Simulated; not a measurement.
Level of theory: DFT PBE, scalar-relativistic, plane waves, PAW. Settings: cutoff 420 eV, Γ-centred meshes spaced at most about 0.3 Å⁻¹, and about 0.25 Å⁻¹ or finer for metals (2π included), Gaussian smearing. No spin polarisation.

Each guess is relaxed in cell and atoms at zero pressure, on a coarse mesh first where it starts far from rest and then on a converged one. The steps can't lower the symmetry of the start, but it can rise. Energies are static (0 K, no zero-point motion).

Two unrelaxed guesses for SnO2:

A.

```
Sn O
1.0
     4.28400    0.00000    0.00000
     0.00000    4.28400    0.00000
     0.00000    0.00000    8.56800
Sn O
2 4
Direct
  0.00000 0.00000 0.00000
  0.00000 0.00000 0.50000
  0.50000 0.00000 0.00000
  0.00000 0.50000 0.50000
  0.00000 0.00000 0.25000
  0.00000 0.00000 0.75000
```

B.

```
Sn O
1.0
    -1.47601    2.60165    2.24687
     1.47601   -2.60165    2.24687
     1.47601    2.60165   -2.24687
Sn O
1 2
Direct
  0.36562 0.86562 0.50000
  0.97896 0.22392 0.75503
  0.46889 0.22392 0.24497
```

**Question.** Do they relax into the same structure? If not, which is lower?

**Answer.** No. B ends lower, by 0.65 eV/atom. A: P4_2/mmc at 26.2 Å³/atom → P4_2/mmc at 20.4 Å³/atom; B: Imm2 at 11.5 Å³/atom → Fm-3m (fluorite type) at 11.3 Å³/atom. Counting O atoms around Sn (those within 1.25 times the shortest such distance or 1.15 times the sum of covalent radii), the end of A has Sn 4 and the end of B has Sn 8. End of A. Conventional cell: a = 3.952 Å, c = 7.833 Å. Sn has 4 O at 1.96–1.98 Å; around O on a site of symmetry mmm lie 2 Sn at 1.98 Å; O on a site of symmetry -4m2 has 2 Sn at 1.96 Å. End of B. Conventional cell: a = 5.143 Å. Around Sn lie 8 O at 2.23 Å; O has 4 Sn at 2.23 Å and 6 O at 2.57 Å.

Ends held by symmetry can be saddle points. Neither end is the lowest form computed: that has the rutile type, space group P4_2/mnm (No. 136), is reached from a measured cell (COD) and lies 252 meV/atom below the better end. Some structure types and database cells were kept out of the candidates from the start, so a known form may be missing.
